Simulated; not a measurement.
Runs of the program on Co. The structure is hexagonal, space group P6_3/mmc (No. 194). Conventional cell: a = 2.471 Å, b = 2.471 Å, c = 8.088 Å, α = 90.00°, β = 90.00°, γ = 120.00°. Co (site symmetry -6m2) is surrounded by 12 Co at 2.47 Å. Co (site symmetry -3m) is surrounded by 12 Co at 2.47 Å.

```csv
task,level,potentials or basis,cell,cutoff (eV),points for each segment of the path,gap on the mesh (eV),pressure (GPa),moment (μB),relaxed volume (Å³/atom)
band structure,LDA,built-in PAW,as given,420,14,none,-14.6,6.36,-
relaxation of cell and atoms,exchange-only PBE,built-in PAW,relaxed,420,-,-,0.0,7.02,12.55
relaxation of cell and atoms,BLYP+D4,built-in PAW,relaxed,420,-,-,0.0,(a),(b)
band structure,LDA,JTH PAW LDA,as given,1320,14,none,-14.1,6.35,-
relaxation of cell and atoms,RPBE+D4,built-in PAW,relaxed,420,-,-,0.0,6.63,(c)
```

Alike in all rows: spin collinear, ferromagnetic start; k mesh 12 × 12 × 4; smearing fermi-dirac 0.05 eV.

Fill in the values left out.

(a) 6.49; (b) 10.76; (c) 10.61.

Caveats: the PAW data sets come from PBE, with cores solved anew for the run's functional, which leaves a small shift of forces and pressure (some runs); the plane-wave basis is chosen anew once the cell has moved, so the energies of steps on either side of that aren't comparable (some runs); the volume moved by over 15 % (some runs).

A gap of «none» marks a metal or a gap under the smearing width.

Cost: 5 timed runs behind this (inputs of 4 atoms) took 60 s to 3.1 min of wall time each (median 1.7 min), on 2 threads of Intel Xeon at 2.5 GHz (Skylake/Cascade Lake). Of these: LDA band structure (2 runs), 60 s to 2.1 min each; BLYP+D4 cell relaxation, 98 s; RPBE+D4 cell relaxation, 1.7 min. The times give a sense of scale, and aren't a controlled comparison. The hosts were shared with other jobs. The program was a development build.
